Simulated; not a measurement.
## What moves the field gradients of LiCaAlF6?

Cell of run 1: a structure deposited in the COD, taken as it stands.

Space group P-31c (No. 163); a = 5.0080, c = 9.6420 Å, γ = 120.00°.

```
site  Wyckoff  site symmetry       x       y       z
  Li       2c            3.2  0.3333  0.6667  0.2500
  Ca       2b           -3..  0.0000  0.0000  0.0000
  Al       2d            3.2  0.6667  0.3333  0.2500
   F      12i              1  0.3768  0.0310  0.1434
```

One atom of each set is listed.

Relaxed positions (PBE, cell held):

Li (0.3333, 0.6667, 0.2500)
Ca (0.0000, 0.0000, 0.0000)
Al (0.6667, 0.3333, 0.2500)
F (0.3750, 0.0275, 0.1423)

All runs are DFT with the program (plane waves and PAW, scalar-relativistic unless spin–orbit coupling is named, Γ-centred meshes, Fermi–Dirac smearing where given) in this cell.

Run 1: PBE, atoms as given; 420 eV, 6×6×3 k-points, smearing 0.02 eV.
Run 2: PBE, atoms relaxed; 420 eV, 6×6×3 k-points, smearing 0.02 eV.
Run 3: r2SCAN, at the relaxed atoms; 500 eV, 6×6×3 k-points, smearing 0.02 eV.

```csv
run,Ca V_zz (η),F V_zz (η)
1,-1.04 (0.00),6.14 (0.50)
2,-0.96 (0.00),6.33 (0.47)
3,?,?
```

V_zz in 10²¹ V/m²; 2 of the 4 sets of like atoms are followed.

Question: Estimate the row of run 3.

Answer: Ca: -0.98 (0.00); F: 6.20 (0.44). It lies nearest to run 2, from whose tensors on these sites it differs by 0.23 at most (largest principal value of the difference, on F). Taken one at a time, the functional (r2SCAN with its higher cutoff) moves the tensors on these sites by up to 0.23 (largest principal value of the change, on F), the positions of the atoms (as given or relaxed) by 0.21 (F).

In run 1 the atoms aren't at the calculated equilibrium (largest force 0.36 eV/Å).

Timing: 3 timed runs behind this (inputs of 18 atoms) needed 25 to 53 s of wall time each, on one thread of Arm Neoverse V2. Launch command: `dft run input.yaml --threads 1 --pin off --max-ram 2560MiB --backend cpu --events-out ev --progress --plain --runs-dir out`. The hosts were shared, and the program was a development build.
